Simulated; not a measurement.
How much do the gradients of Te₄Mo₃ depend on the method?

Cell: a refined structure from the COD whose atoms were relaxed with PBE, the cell held.

Space group R-3:H (No. 148); a = 10.1790, c = 11.6740 Å, γ = 120.00°.

```
site  Wyckoff  site symmetry       x       y       z
 Te1       6c             3.  0.0000  0.0000  0.2928
 Te3      18f              1  0.2954  0.3331  0.5806
  Mo      18f              1  0.5243  0.3514  0.4319
```

One atom of each set is listed; the run and its k-mesh use a cell of 14 atoms with edges of 7.05, 7.05, 7.05 Å.

First run. All values are calculated (DFT, PBE, plane waves and PAW, scalar-relativistic, 420 eV cutoff, Γ-centred 5×5×5 k-points, Fermi–Dirac smearing 0.05 eV), not measured.

```json
{"site": "Te1", "V_zz (10²¹ V/m²)": "-8.63", "η": "0.00"}
{"site": "Te3", "V_zz (10²¹ V/m²)": "11.52", "η": "0.80"}
{"site": "Mo", "V_zz (10²¹ V/m²)": "3.52", "η": "0.36"}
```

Second run. The same atoms and settings, except that the functional is r2SCAN and the cutoff is 500 eV.

Question: Given the first result, estimate the second.

Answer: 

```
site   V_zz     η  change of V_zz
 Te1  -8.98  0.00           -0.35
 Te3  12.13  0.78           +0.61
  Mo   3.57  0.30           +0.05
```

The largest change of V_zz is on Te3, from 11.52 to 12.13. In per cent, |V_zz| changes by +4 to +5 on Te, +1 on Mo (all sites that start above 2).

The run finds no gap above 0.1 eV (a metal, or nearly one), so the gradients can move by 10 % or more with the k-mesh. Without spin–orbit coupling the gradients at and beside Te can be off by some per cent, at some sites by more.
For the second run: The largest force is 0.3 eV/Å, so the atoms aren't at the calculated equilibrium and relaxing them would move these values.

Time and hardware: of two timed runs behind this (inputs of 14 atoms), the shorter needed 21 s of wall time and the longer 36 s, on 4 threads of Intel Xeon 6975P-C (Granite Rapids). Launch command: `dft run input.yaml --threads 4 --pin off --max-ram 8192MiB --backend cpu --events-out ev --progress --plain --runs-dir out`. The hosts were shared, and the program was a development build.
